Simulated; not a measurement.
# AlCo (Pm-3m): a series of runs, part 2 of 2

## 3. Equation of state, r2SCAN+D3(BJ)+ATM, collinear spin, ferromagnetic start (volume scaled by 0.8)

The input, run.py:

```python
import json

import ase.io
import numpy as np
from ase.calculators.calculator import CalculationFailed, Calculator
from ase.stress import full_3x3_to_voigt_6_stress
from ase.units import GPa
from ase.eos import EquationOfState

import dft as az

class DftCalculator(Calculator):
    implemented_properties = ["energy", "free_energy", "forces", "stress", "magmom"]

    def calculate(self, atoms, properties, system_changes):
        super().calculate(atoms, properties, system_changes)
        structure = atoms.copy()
        structure.set_constraint()
        structure.set_momenta(None)
        structure.set_masses(None)
        outcome = (
            az.Crystal.from_ase(structure)
            .calculation()
            .basis(xc_grid=3)
            .kpoints(9, 9, 9)
            .functional("r2scan", dispersion="d3bjatm")
            .pseudopotentials(kind="paw")
            .spin("collinear")
            .scf(tolerance=2e-10)
            .occupations(method="fermi_dirac", width=0.05)
            .forces()
            .stress()
            .run(threads=2)
        )
        if not outcome.report["converged"]:
            raise CalculationFailed("SCF not converged")
        report = outcome.report
        self.results = {
            "free_energy": report["lagrangian_ev"],
            "energy": report["lagrangian_ev"],
            "forces": np.array(report["forces_ev_ang"]),
            "stress": -GPa * full_3x3_to_voigt_6_stress(report["stress_gpa"]),
            "magmom": report["magnetization_mub"],
        }

np.set_printoptions(precision=5, suppress=True, linewidth=110)
atoms = ase.io.read("AlCo.cif")
atoms.info.pop("occupancy", None)
atoms.set_initial_magnetic_moments([2.0, 0.0])
atoms.calc = DftCalculator()
cell = atoms.cell.copy()
volumes, energies = [], []
for x in (0.94, 0.96, 0.98, 1.0, 1.02, 1.04, 1.06):
    atoms.set_cell(cell * x ** (1 / 3), scale_atoms=True)
    volumes.append(atoms.get_volume() / len(atoms))
    energies.append(atoms.get_potential_energy() / len(atoms))
    print(f"x {x:.2f}  V = {volumes[-1]:.4f} A^3/atom  E = {energies[-1]:.6f} eV/atom  P = {-atoms.get_stress()[:3].mean() / GPa:.3f} GPa")
v0, e0, b0 = EquationOfState(volumes, energies, eos="murnaghan").fit()
print(f"V0 = {v0:.4f} A^3/atom, E0 = {e0:.6f} eV/atom, B0 = {b0 / GPa:.2f} GPa")
```

The input, AlCo.cif:

```cif
data_AlCo
_cell_length_a 2.61730209
_cell_length_b 2.61730209
_cell_length_c 2.61730209
_cell_angle_alpha 90.00000000
_cell_angle_beta 90.00000000
_cell_angle_gamma 90.00000000
_space_group_name_H-M_alt 'P1'
_space_group_name_Hall 'P 1'
_space_group_IT_number 1
loop_
_space_group_symop_operation_xyz
'x,y,z'
loop_
_atom_site_label
_atom_site_type_symbol
_atom_site_symmetry_multiplicity
_atom_site_Wyckoff_symbol
_atom_site_fract_x
_atom_site_fract_y
_atom_site_fract_z
_atom_site_occupancy
Co1 Co 1 a 0.5000000000 0.5000000000 0.5000000000 1
Al1 Al 1 a 0.0000000000 0.0000000000 0.0000000000 1
```

Potentials or basis: built-in PAW.

The run is started by

```
$ python run.py
```

The program printed:

```text
DeckWarning: basis.ecutwfc = 500 eV, auto-derived from the records' recommended cutoffs: set by Co (their level for a meta-GGA)
PlacementWarning: RAYON_NUM_THREADS=2 ignored (pool sized by the plan → 2); use plan(threads=…)
RunWarning: the starting moments were not kept: the SCF closed with an absolute magnetisation of 5.8e-6 μB, where they sum to 2 μB in size (1 site). That is at most 0.1 of that sum. Measured as dr2_m measures the in/out step, that magnetisation stands 5.8e-11 eV from none, at or under the dr2_threshold of 2.0e-10 eV: it is no larger than a step whose dr2_m would equal this threshold. The system may hold no moment; this SCF shows [...]
x 0.94  V = 8.4267 A^3/atom  E = -2835.996395 eV/atom  P = 102.368 GPa
RunWarning: the starting moments were not kept: the SCF closed with an absolute magnetisation of 6.2e-6 μB, where they sum to 2 μB in size (1 site). That is at most 0.1 of that sum. Measured as dr2_m measures the in/out step, that magnetisation stands 6.7e-11 eV from none, at or under the dr2_threshold of 2.0e-10 eV: it is no larger than a step whose dr2_m would equal this threshold. The system may hold no moment; this SCF shows [...]
x 0.96  V = 8.6060 A^3/atom  E = -2836.104279 eV/atom  P = 90.625 GPa
RunWarning: the starting moments were not kept: the SCF closed with an absolute magnetisation of 3.9e-6 μB, where they sum to 2 μB in size (1 site). That is at most 0.1 of that sum. Measured as dr2_m measures the in/out step, that magnetisation stands 2.7e-11 eV from none, at or under the dr2_threshold of 2.0e-10 eV: it is no larger than a step whose dr2_m would equal this threshold. The system may hold no moment; this SCF shows [...]
x 0.98  V = 8.7853 A^3/atom  E = -2836.199615 eV/atom  P = 79.913 GPa
RunWarning: the starting moments were not kept: the SCF closed with an absolute magnetisation of 1.2e-5 μB, where they sum to 2 μB in size (1 site). That is at most 0.1 of that sum. The system's moment may be that small; this SCF shows only that its start led to no larger one. To try another start: change the starting moments (crystal.atoms[].spin, magnetization.per_species, magnetization.initial_magnetization, or on a non-colli [...]
x 1.00  V = 8.9646 A^3/atom  E = -2836.283479 eV/atom  P = 70.130 GPa
RunWarning: the starting moments were not kept: the SCF closed with an absolute magnetisation of 3.7e-6 μB, where they sum to 2 μB in size (1 site). That is at most 0.1 of that sum. Measured as dr2_m measures the in/out step, that magnetisation stands 2.4e-11 eV from none, at or under the dr2_threshold of 2.0e-10 eV: it is no larger than a step whose dr2_m would equal this threshold. The system may hold no moment; this SCF shows [...]
x 1.02  V = 9.1439 A^3/atom  E = -2836.356888 eV/atom  P = 61.191 GPa
RunWarning: the starting moments were not kept: the SCF closed with an absolute magnetisation of 7.8e-6 μB, where they sum to 2 μB in size (1 site). That is at most 0.1 of that sum. Measured as dr2_m measures the in/out step, that magnetisation stands 1.0e-10 eV from none, at or under the dr2_threshold of 2.0e-10 eV: it is no larger than a step whose dr2_m would equal this threshold. The system may hold no moment; this SCF shows [...]
x 1.04  V = 9.3232 A^3/atom  E = -2836.420722 eV/atom  P = 53.014 GPa
RunWarning: the starting moments were not kept: the SCF closed with an absolute magnetisation of 3.9e-6 μB, where they sum to 2 μB in size (1 site). That is at most 0.1 of that sum. Measured as dr2_m measures the in/out step, that magnetisation stands 2.4e-11 eV from none, at or under the dr2_threshold of 2.0e-10 eV: it is no larger than a step whose dr2_m would equal this threshold. The system may hold no moment; this SCF shows [...]
x 1.06  V = 9.5025 A^3/atom  E = -2836.475796 eV/atom  P = 45.529 GPa
UserWarning: The minimum volume of your fit is not in your volumes.  You may not have a minimum in your dataset!
V0 = 11.0912 A^3/atom, E0 = -2836.675451 eV/atom, B0 = 222.01 GPa
```

engine_input.yaml:

```text
crystal:
  lattice:
    - [2.5638727696762063, 0.0, 0.0]
    - [0.0, 2.5638727696762063, 0.0]
    - [0.0, 0.0, 2.5638727696762063]
  atoms:
    - { symbol: Co, position: [0.5000000000000001, 0.5000000000000001, 0.5000000000000001], spin: 2.0 }
    - { symbol: Al, position: [0.0, 0.0, 0.0], spin: 0.0 }
basis:
  xc_grid: 3
kpoints:
  mp_grid:
    grid: [9, 9, 9]
hamiltonian:
  xc: r2scan
  dispersion: d3bjatm
  pseudopotentials:
    kind: paw
magnetization:
  spin_polarized: true
scf:
  convergence:
    dr2_threshold: 2.0e-10
  occupations:
    method: fermi_dirac
    width: 0.05
output:
  forces: true
  stress: true
```

Wall time 48 s (2 threads of Arm Neoverse N1, shared host); peak memory 0.45 GiB.

Results:

| Quantity | Value |
| --- | --- |
| Equilibrium volume | outside the volumes run |

Energy against volume, from the lowest point:
| volume (Å³/atom) | energy (meV/atom) |
| --- | --- |
| 8.427 | 479.40 |
| 8.606 | 371.52 |
| 8.785 | 276.18 |
| 8.965 | 192.32 |
| 9.144 | 118.91 |
| 9.323 | 55.07 |
| 9.502 | 0.00 |

Caveat: the magnetic or orbital state may not be the lowest; the PAW data sets were made with another functional, which shifts forces and pressure a little; the starting moments weren't kept.

## 4. Single point, PBE+D3(BJ)+U, collinear spin, ferromagnetic start, 11.21 Å³/atom

The input, input.yaml:

```yaml
crystal:
  lattice:
    - [2.81940321, 0.0, 0.0]
    - [0.0, 2.81940321, 0.0]
    - [0.0, 0.0, 2.81940321]
  atoms:
    - { symbol: Co, position: [0.5, 0.5, 0.5], spin: 2.0 }
    - { symbol: Al, position: [0.0, 0.0, 0.0] }
hamiltonian:
  xc: pbe
  pseudopotentials: { kind: nc }
  dispersion: d3bj
  hubbard:
    sites: [{ species: Co, l: d, u_eff: 7.0 }]
    projectors: all-electron-ortho-atomic
    double_counting: fll
magnetization:
  spin_polarized: true
kpoints:
  mp_grid: { grid: [9, 9, 9] }
scf:
  occupations: { method: fermi_dirac, width: 0.15 }
output:
  forces: true
  stress: true
  eigenvalues: true
```

Potentials or basis: PseudoDojo standard (PBE files) with NC.

The run is started by

```
$ dft run input.yaml --threads 2 --pin off --max-ram 5120MiB --backend cpu --events-out ev --progress --plain --runs-dir out
```

Wall time 14 s (2 threads of Arm Neoverse N1, shared host); peak memory 0.41 GiB.

Results (log left out):

| Item | Value |
| --- | --- |
| Free energy | -4329.4151 eV |
| Pressure | 28.7 GPa |
| Band gap on the k mesh | none (metal or under the smearing width) |
| Net moment | 1.51 μB per cell |
| Absolute moment | 1.80 μB per cell |
| Site moments | Co +1.62; Al -0.06 μB |

Caveat: the magnetic or orbital state may not be the lowest; the pressure on the cell as given is tens of GPa; pairwise dispersion overbinds metals, which lowers pressure and volume; the U is typed as a test and isn't derived for this compound.

## 5. Density of states, PBEsol+D3(BJ)+U, collinear spin, ferromagnetic start (atoms moved at random, drawn with an rms of 0.1 Å)

The input, run.py:

```python
import json

import ase.io
import numpy as np

import dft as az

atoms = ase.io.read("POSCAR", format="vasp")
atoms.set_initial_magnetic_moments([2.0, 0.0])

calculation = (
    az.Crystal.from_ase(atoms)
    .calculation()
    .kpoints(7, 7, 7)
    .functional("pbesol", dispersion="d3bj")
    .pseudopotentials(kind="paw")
    .hubbard(double_counting="fll")
    .hubbard("Co", "d", u_eff=1.0)
    .spin("collinear")
    .scf(extra_bands=6)
    .occupations(method="tetrahedron")
    .density()
    .potential()
    .output_files(volumetric_format="npy")
    .electron_localization_function()
    .density_of_states(energy_step=0.05, projected=False, nscf_kmesh=(11, 11, 11))
    .forces()
    .stress()
)
outcome = calculation.run(threads=2, events_out="events.jsonl")

report = outcome.report
for line in open("events.jsonl"):
    event = json.loads(line)
    if event["event"] == "scf_iter":
        d = event["data"]
        print(f"SCF {d['iter']:3d}  HF = {d['harris_foulkes_ev']:.6f} eV  dr2 = {d['dr2_ev']:.2e} eV")
    elif event["event"] in ("relax_step", "md_step"):
        d = event["data"]
        print(f"{event['event']} {d['step']:3d}  E = {d['lagrangian_ev']:.6f} eV")
np.set_printoptions(precision=5, suppress=True, linewidth=110)
print("converged:", report["converged"], "after", report["n_iterations"], "iterations")
print(f"free energy {report['free_energy_ev']:.6f} eV, Fermi level {report['fermi_energy_ev']:.4f} eV")
for key in ("band_edges_ev", "magnetization_mub", "site_moments_mub", "site_moments_nc_mub", "forces_ev_ang",
                "stress_gpa", "kpoints_frac", "eigenvalues_ev"):
    if report.get(key) is not None:
        print(key, np.array(report[key]), sep="\n")
```

The input, POSCAR:

```
AlCo
1.0
    2.8194032100      0.0000000000      0.0000000000
    0.0000000000      2.8194032100      0.0000000000
    0.0000000000      0.0000000000      2.8194032100
Co Al
1 1
Direct
    0.4944350000      0.4749640000      0.4926540000
   -0.0086350000      0.0043920000     -0.0194870000
```

Potentials or basis: built-in PAW.

The run is started by

```
$ python run.py
```

Run time: 47 s. Hardware: 2 threads of Arm Neoverse N1, shared host; peak memory 0.66 GiB.

The run converged. Its results:

| Quantity | Value |
| --- | --- |
| Free energy | -5618.8515 eV |
| Pressure | -5.6 GPa |
| Largest force | 0.709 eV/Å |
| Band gap on the k mesh | none (metal or under the smearing width) |
| Net moment | 0.00 μB per cell |
| Absolute moment | 0.00 μB per cell |
| Density of states at the Fermi level | 0.59 states/eV per cell |

Forces in eV/Å, atoms in the order of the input:
```
Co  -0.069  0.650 -0.273
Al   0.069 -0.650  0.273
```

Stress tensor (GPa, compression positive):
```
-5.49 -0.13  0.06
-0.13 -5.87 -0.53
 0.06 -0.53 -5.55
```

Levels at points of the mesh, in eV from the Fermi level:
Spin up:
```
           k point  band 6  band 7  band 8  band 9  band 10  band 11  band 12  band 13  band 14  band 15
(0.00, 0.00, 0.00)   -3.26   -3.25   -1.11   -1.10    -1.10     6.08     6.09     6.10     8.88     8.89
```
Spin down:
```tsv
k point	band 8	band 9	band 10	band 11	band 12	band 13
(0.00, 0.00, 0.00)	-1.11	-1.10	-1.10	6.08	6.09	6.10
```

States per cell in windows of 1 eV (zero at the Fermi level; states under -8 eV left out):
```tsv
from (eV)	up	down
-8.0	0.21	0.21
-7.0	0.25	0.25
-6.0	0.32	0.32
-5.0	0.48	0.48
-4.0	0.91	0.91
-3.0	1.17	1.17
-2.0	2.12	2.12
-1.0	0.24	0.24
0.0	0.59	0.59
1.0	0.25	0.25
2.0	0.16	0.16
3.0	0.39	0.39
4.0	0.42	0.42
5.0	0.39	0.39
6.0	0.46	0.46
7.0	0.43	0.43
```

Eigenvalues of the final occupation matrices:
```tsv
site	spin	trace	eigenvalues
site 1	1	4.07	0.71 0.71 0.88 0.88 0.88
site 1	2	4.07	0.71 0.71 0.88 0.88 0.88
```

Caveat: the magnetic or orbital state may not be the lowest; the starting moments collapsed, and a magnetic state may lie lower; pairwise dispersion overbinds metals, which lowers pressure and volume; the U is typed as a test and isn't derived for this compound; with tetrahedron occupations forces and stress needn't match the slope of the energy; the starting moments weren't kept. The state reached can hang on the start; a lower one may exist.
